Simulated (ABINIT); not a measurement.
Crystal: CsBr.

```xyz
2
Lattice="4.3256 0.0000 0.0000 0.0000 4.3256 0.0000 0.0000 0.0000 4.3256" Properties=species:S:1:pos:R:3 pbc="T T T"
Cs    0.0000    0.0000    0.0000
Br    2.1628    2.1628    2.1628
```

The cell comes from a database or a generator and needn't be the stable form of this composition.

| Quantity | Value |
| --- | --- |
| Program | ABINIT 10.8.3 (patched build) |
| Task | relaxation of cell and atoms |
| Functional | PBE |
| Potentials or basis | JTH PAW PBE v2.0 |
| Cutoff | 544 eV |
| k mesh | 4 × 4 × 4 |
| Occupations | fermi-dirac, width 0.05 eV |
| Spin | spin-orbit coupling, no magnetisation |

At the start: pressure 0.7 GPa; volume 40.47 Å³/atom.

Problem. How do energy, volume and symmetry change on relaxing?

Solution. Over 3 steps the energy falls by 4.4 meV/atom and the volume is 42.47 Å³/atom (+4.9 %); space group Pm-3m (No. 221, to 0.05 Å).

The path:
| step | energy change (eV) | largest force (eV/Å) | pressure (GPa) | volume (Å³) |
| --- | --- | --- | --- | --- |
| 1 | 0.0000 | 0.0000 | 0.67 | 80.94 |
| 2 | -0.0010 | 0.0000 | 0.64 | 81.10 |
| 3 | -0.0088 | 0.0000 | 0.00 | 84.93 |

Final structure:
```
Cs Br
1.0
     4.39570    0.00000    0.00000
     0.00000    4.39570    0.00000
     0.00000    0.00000    4.39570
Cs Br
1 1
Direct
  0.00000 0.00000 0.00000
  0.50000 0.50000 0.50000
```

The PBE cell relaxation with spin-orbit coupling behind this (2 atoms in its input) needed 84 s of wall time on one thread of Arm Neoverse V2. The command was `abinit run.abi > log 2>&1`. The host was shared with other jobs.
